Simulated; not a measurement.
Br2 on a (100) slab of CaO (Fm-3m (No. 225)), 3 planes, outer planes CaO (top) and CaO (bottom), 1 a cell of 45.8 Å², relaxed and still whole (its atoms last):

```yaml
crystal:
  lattice:
    - [6.76470, 0.00000, 0.00000]
    - [0.00000, 6.76470, 0.00000]
    - [0.00000, 0.00000, 24.81156]
  atoms:
    - { symbol: Ca, position: [0.25000, 0.25000, 0.32243] }
    - { symbol: Ca, position: [0.25000, 0.75000, 0.32243] }
    - { symbol: Ca, position: [0.75000, 0.25000, 0.32243] }
    - { symbol: Ca, position: [0.75000, 0.75000, 0.32243] }
    - { symbol: O, position: [0.50000, 0.50000, 0.32243] }
    - { symbol: O, position: [0.50000, 0.00000, 0.32243] }
    - { symbol: O, position: [0.00000, 0.50000, 0.32243] }
    - { symbol: O, position: [0.00000, 0.00000, 0.32243] }
    - { symbol: Ca, position: [0.49993, 0.49999, 0.41673] }
    - { symbol: Ca, position: [0.49999, 0.00000, 0.41825] }
    - { symbol: Ca, position: [0.00003, 0.50000, 0.41824] }
    - { symbol: Ca, position: [0.00004, 0.00001, 0.41741] }
    - { symbol: O, position: [0.74972, 0.74977, 0.41815] }
    - { symbol: O, position: [0.74974, 0.25023, 0.41814] }
    - { symbol: O, position: [0.25021, 0.74973, 0.41813] }
    - { symbol: O, position: [0.25022, 0.25029, 0.41813] }
    - { symbol: Ca, position: [0.75407, 0.75405, 0.51487] }
    - { symbol: Ca, position: [0.75412, 0.24594, 0.51487] }
    - { symbol: Ca, position: [0.24586, 0.75419, 0.51491] }
    - { symbol: Ca, position: [0.24593, 0.24584, 0.51492] }
    - { symbol: O, position: [0.99999, 0.00002, 0.51235] }
    - { symbol: O, position: [0.99977, 0.50001, 0.51208] }
    - { symbol: O, position: [0.49982, 0.00001, 0.51208] }
    - { symbol: O, position: [0.50024, 0.49998, 0.51020] }
    - { symbol: Br, position: [0.49308, 0.50047, 0.70054] }
    - { symbol: Br, position: [0.49776, 0.50027, 0.60124] }
```

The calculation used an electronic-structure code, DFT PBE+D3(BJ), scalar-relativistic, plane waves, PAW. Cutoff 420 eV; k points 2×2×1 on the computed 26-atom cell (Γ-centred); Gaussian smearing, width 0.05 eV; no spin polarisation. The cell repeats along c with a dipole correction in the vacuum.

It binds with 1.39 eV a molecule against the clean slab and the free molecule (no zero-point or thermal terms); its shortest contact is Br–O 2.26 Å. Take first-order desorption with no barrier to adsorption, no reaction on the face and an assumed prefactor of 10^13 s⁻¹.

(1) How long does a molecule stay at 300 K?

(2) Where does its peak lie in a desorption experiment heated at 1 K/s?

(3) Is this physisorption or chemisorption?

The molecule may also break up before it leaves, which wasn't tried.

Answers

(1) τ = ν⁻¹·exp(E/k_BT) with k_BT = 0.0259 eV: E/k_BT = 53.8, so τ ≈ 2×10^10 s. It doesn't desorb at this temperature.

(2) The peak obeys E/(k_B·T_p²) = (ν/β)·exp(−E/k_BT_p). Solving gives T_p ≈ 494 K (E/k_BT_p = 32.7). An error of 0.1 eV in E moves it by about 36 K, and larger molecules have larger prefactors, which lowers it.

(3) The tightest contact, Br–Ca 3.23 Å, is 1.09 times the sum of covalent radii, and deformation and lateral interaction add up to +0.26 eV. This is chemisorption.

Wall-clock times, where recorded: PBE+D3(BJ) cell relaxation (2 atoms), 2.3 s; PBE+D3(BJ) single point (3 runs, 2 to 26 atoms), 1.6 to 14 s each; PBE+D3(BJ) relaxation (5 runs, 2 to 26 atoms), 9 s to 3.7 min each. They ran on 4 threads of various Arm Neoverse and Intel Xeon processors. Launch command of the longest: `dft run input.yaml --threads 4 --pin off --max-ram 10240MiB --backend cpu --events-out ev --progress --plain --runs-dir out`. This isn't a like-for-like benchmark. The hosts were shared, so the times are rough. The program was a development build.
